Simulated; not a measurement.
A crystal relaxed with r2SCAN has space group I4/mcm (No. 140) and a = 5.612 Å, c = 6.729 Å.

```json
{"atom": "Xx", "site": "4a", "x": "0.0000", "y": "0.0000", "z": "0.2500"}
{"atom": "H", "site": "4d", "x": "0.0000", "y": "0.5000", "z": "0.0000"}
{"atom": "F", "site": "8h", "x": "0.1434", "y": "0.6434", "z": "0.0000"}
```

With r2SCAN the valence top lies at M and the conduction bottom at Γ, 8.00 eV higher; the smallest vertical gap, at Γ, is 8.05 eV. The HSE06 gap is direct at Γ: 9.40 eV. PBE gives an indirect gap of 7.26 eV, from M to Γ; the least direct gap is 7.31 eV at Γ. Meshes: r2SCAN 6×6×6, HSE06 4×4×4, PBE 6×6×6. r2SCAN's ε∞ is 1.9 along x and y, 1.8 along z.

**Question.** Which element is Xx?
A. Li
B. Na
C. Rb
D. K

**Answer.** D. Xx is K: KHF2 (started from an entry of an open crystallographic database) with hydrogen sites as listed. Around K lie 8 F at 2.74 Å; around H lie 2 F at 1.14 Å; around F lie 1 H at 1.14 Å and 4 K at 2.74 Å.

No spin polarisation and no zero-point or thermal motion.

The meshes of the hybrids are coarse, so their gaps aren't converged to the digits shown.

Timing: 7 timed runs behind this (inputs of 8 atoms) took 4 to 99 s of wall time each (median 19 s), on 2 threads of AMD EPYC 7R13 (Zen 3), plus one NVIDIA H100 GPU for 2 of the runs. The hosts were shared with other jobs. The program was a development build.
